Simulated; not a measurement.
# YBi2IO4: short molecular dynamics at 1200 K

All numbers below come from an electronic-structure code, DFT PBE+D3(BJ), scalar-relativistic, plane waves, PAW. Cutoff 420 eV, shifted (0.5, 0.5, 0.5 steps) 2×2×2 k-points, Fermi–Dirac smearing of 0.1 eV. The mesh is coarse. Spin–orbit coupling is left out, which can shift energies with elements as heavy as these. No spin polarisation.

16 atoms, starting at 1.04 times the perfect crystal's volume (space group P4/mmm, the cell as given, not relaxed at this level); Langevin thermostat at 1200 K (friction 0.005 fs⁻¹), fixed cell; 35 steps of 2 fs. The run is short and not equilibrated.

First frame:

```
CELL_PARAMETERS angstrom
3.94899 -3.94899 0.00000
3.94899 3.94899 0.00000
0.00000 0.00000 9.67770
ATOMIC_POSITIONS crystal
Y 0.00000 0.00000 0.00000
Y 0.50000 0.50000 0.00000
Bi 0.00000 0.50000 0.74140
Bi 0.50000 0.00000 0.74140
Bi 0.00000 0.50000 0.25860
Bi 0.50000 0.00000 0.25860
I 0.00000 0.00000 0.50000
I 0.50000 0.50000 0.50000
O 0.25000 0.25000 0.85800
O 0.75000 0.75000 0.85800
O 0.75000 0.25000 0.85800
O 0.25000 0.75000 0.85800
O 0.25000 0.25000 0.14200
O 0.75000 0.75000 0.14200
O 0.75000 0.25000 0.14200
O 0.25000 0.75000 0.14200
```

```yaml
Mean_temperature_over_the_second_half: 605 K
Mean_pressure_over_the_second_half_kinetic_part_included: 1.1 GPa
Mean_potential_energy_above_the_perfect_crystal_as_given_at_volume_ratio_1;_besides_heat_the_difference_comes_from_the_volume_4_%_larger_and_the_crystal's_own_forces_of_up_to_0.17_eV/Å_and_pressure_of_0.8_GPa;_its_own_run_had_another_smearing_without_effect_beside_its_gap: 106 meV/atom
Mean-square_drift_of_Bi_from_first_to_last_step_mean_shift_of_all_atoms_removed: 0.04 Å²
Mean-square_drift_of_I_from_first_to_last_step_mean_shift_of_all_atoms_removed: 0.06 Å²
Mean-square_drift_of_O_from_first_to_last_step_mean_shift_of_all_atoms_removed: 0.04 Å²
Mean-square_drift_of_Y_from_first_to_last_step_mean_shift_of_all_atoms_removed: 0.05 Å²
```

Pair distribution functions g(r), second half of the run, up to half the cell's height:

```csv
r (Å),Bi-O,O-O,O-Y
1.95,0.0,0.0,0.0
2.05,1.0,0.0,1.0
2.15,8.4,0.0,1.8
2.25,5.8,0.0,12.7
2.35,4.9,0.0,11.8
2.45,2.1,0.0,6.0
2.55,1.2,1.2,3.1
2.65,0.0,3.3,4.3
```

Along the run (potential energy from its first value; pressure with the kinetic part):

| t (fs) | T (K) | ΔE_pot (meV/atom) | P (GPa) |
| --- | --- | --- | --- |
| 0.0 | 1125 | 0.0 | -2.3 |
| 2.0 | 1089 | 1.1 | -2.3 |
| 4.0 | 930 | 4.4 | -2.3 |
| 6.0 | 881 | 9.6 | -2.1 |
| 8.0 | 891 | 16.1 | -1.9 |
| 10.0 | 870 | 23.1 | -1.7 |
| 12.0 | 795 | 30.1 | -1.6 |
| 14.0 | 710 | 36.4 | -1.4 |
| 16.0 | 662 | 42.1 | -1.3 |
| 18.0 | 622 | 47.0 | -1.1 |
| 20.0 | 660 | 51.0 | -0.8 |
| 22.0 | 638 | 54.2 | -0.7 |
| 24.0 | 664 | 57.4 | -0.4 |
| 26.0 | 610 | 61.3 | -0.2 |
| 28.0 | 624 | 65.9 | 0.0 |
| 30.0 | 650 | 71.1 | 0.3 |
| 32.0 | 597 | 76.5 | 0.5 |
| 34.0 | 598 | 81.6 | 0.8 |
| 36.0 | 588 | 85.7 | 0.9 |
| 38.0 | 615 | 89.0 | 1.1 |
| 40.0 | 586 | 91.1 | 1.1 |
| 42.0 | 616 | 91.6 | 1.1 |
| 44.0 | 630 | 91.2 | 1.1 |
| 46.0 | 639 | 90.5 | 1.0 |
| 48.0 | 639 | 89.4 | 0.9 |
| 50.0 | 657 | 88.9 | 0.8 |
| 52.0 | 707 | 90.0 | 0.8 |
| 54.0 | 666 | 92.6 | 0.8 |
| 56.0 | 666 | 96.4 | 0.8 |
| 58.0 | 619 | 101.0 | 0.9 |
| 60.0 | 634 | 106.3 | 1.1 |
| 62.0 | 546 | 111.8 | 1.2 |
| 64.0 | 522 | 117.2 | 1.3 |
| 66.0 | 509 | 121.4 | 1.4 |
| 68.0 | 536 | 123.4 | 1.5 |
| 70.0 | 523 | 123.2 | 1.6 |

Wall time of the runs with 16 atoms in the input: PBE+D3(BJ) single point, 6.5 s; PBE+D3(BJ) dynamics run, 3.4 min. They ran on 4 threads (processor not recorded). Launch command: `dft run input.yaml --threads 4 --pin off --max-ram 5120MiB --backend cpu --events-out ev --progress --plain --runs-dir out`. Each time covers all that its run computed. The program was a development build.
